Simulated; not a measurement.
Density of states of LiCrO2 (R-3m, a = 2.945 Å, b = 2.945 Å, c = 14.392 Å, α = 90.00°, β = 90.00°, γ = 120.00°), in states per eV and primitive cell, averaged over bins of 0.5 eV. Theory: DFT PBE, scalar-relativistic, plane waves, PAW.

Cutoff 420 eV; k points 12×12×12 on the computed 4-atom cell (Γ-centred); Gaussian smearing, width 0.02 eV; collinear spin from starting moments 0 2.66 0 0 μB.

The cell is relaxed at this level. The states (both spins) are summed by tetrahedra on a 18×18×18 mesh at the self-consistent density. Energies are bin centres; the table starts no lower than −8 eV and ends at 6 eV, or lower where the solved bands end.

The gap is 1.15 eV at this level, with the zero inside it.

| E − E_F (eV) | total | Cr 3d up | O 2p up | O 2p down | Cr 3d down | Cr 4s up | O 2s up | Li 2s up |
| --- | --- | --- | --- | --- | --- | --- | --- | --- |
| -7.60 | 0.46 | 0.12 | 0.30 | 0.00 | 0.00 | 0.02 | 0.00 | 0.01 |
| -7.10 | 1.73 | 0.31 | 0.85 | 0.35 | 0.08 | 0.03 | 0.01 | 0.04 |
| -6.60 | 3.44 | 0.30 | 1.26 | 1.39 | 0.23 | 0.03 | 0.02 | 0.03 |
| -6.10 | 2.49 | 0.27 | 0.81 | 1.08 | 0.16 | 0.02 | 0.02 | 0.01 |
| -5.60 | 3.36 | 0.63 | 1.53 | 0.90 | 0.18 | 0.01 | 0.01 | 0.01 |
| -5.10 | 3.68 | 0.26 | 0.95 | 1.89 | 0.47 | 0.01 | 0.02 | 0.00 |
| -4.60 | 2.83 | 0.20 | 1.11 | 1.24 | 0.17 | 0.01 | 0.02 | 0.00 |
| -4.10 | 3.14 | 0.13 | 1.28 | 1.54 | 0.09 | 0.00 | 0.01 | 0.01 |
| -3.60 | 2.15 | 0.06 | 0.83 | 1.16 | 0.05 | 0.00 | 0.00 | 0.01 |
| -3.10 | 0.72 | 0.01 | 0.24 | 0.46 | 0.01 | 0.00 | 0.00 | 0.00 |
| -2.60 | 0.00 | 0.00 | 0.00 | 0.00 | 0.00 | 0.00 | 0.00 | 0.00 |
| -2.10 | 0.12 | 0.10 | 0.02 | 0.00 | 0.00 | 0.00 | 0.00 | 0.00 |
| -1.60 | 2.08 | 1.70 | 0.32 | 0.00 | 0.00 | 0.02 | 0.01 | 0.01 |
| -1.10 | 1.80 | 1.49 | 0.28 | 0.00 | 0.00 | 0.00 | 0.00 | 0.01 |
| -0.60 | 2.00 | 1.48 | 0.44 | 0.00 | 0.00 | 0.03 | 0.00 | 0.02 |
| -0.10 | 0.00 | 0.00 | 0.00 | 0.00 | 0.00 | 0.00 | 0.00 | 0.00 |
| 0.40 | 0.02 | 0.00 | 0.00 | 0.00 | 0.01 | 0.00 | 0.00 | 0.00 |
| 0.90 | 0.71 | 0.00 | 0.00 | 0.07 | 0.61 | 0.00 | 0.00 | 0.00 |
| 1.40 | 2.79 | 0.83 | 0.27 | 0.12 | 1.39 | 0.00 | 0.09 | 0.02 |
| 1.90 | 4.22 | 1.76 | 0.81 | 0.16 | 1.28 | 0.00 | 0.10 | 0.01 |
| 2.40 | 2.29 | 0.00 | 0.00 | 0.17 | 2.08 | 0.00 | 0.00 | 0.00 |
| 2.90 | 1.85 | 0.00 | 0.00 | 0.33 | 1.33 | 0.00 | 0.00 | 0.00 |
| 3.40 | 2.12 | 0.00 | 0.00 | 0.47 | 1.51 | 0.00 | 0.00 | 0.00 |
| 3.90 | 0.01 | 0.00 | 0.00 | 0.00 | 0.00 | 0.00 | 0.00 | 0.00 |
| 4.40 | 0.06 | 0.00 | 0.00 | 0.00 | 0.00 | 0.01 | 0.02 | 0.01 |
| 4.90 | 0.13 | 0.00 | 0.01 | 0.00 | 0.00 | 0.02 | 0.02 | 0.02 |
| 5.40 | 0.22 | 0.00 | 0.02 | 0.01 | 0.00 | 0.04 | 0.03 | 0.03 |

The columns after the total are the main Löwdin projections on the occupied valence shells of the potentials; 3 others are left out. The rest of the total lies in those, in shells that are empty in the free atom, which aren't projected, and between the atoms.

The cell holds one magnetic atom, so it can only be ferromagnetic; an antiferromagnetic order may lie lower.

Only this magnetic start was tried.

Cost: 1 run of about 0.89 core-minutes, on Intel Xeon Platinum 8375C (Ice Lake) (shared hosts).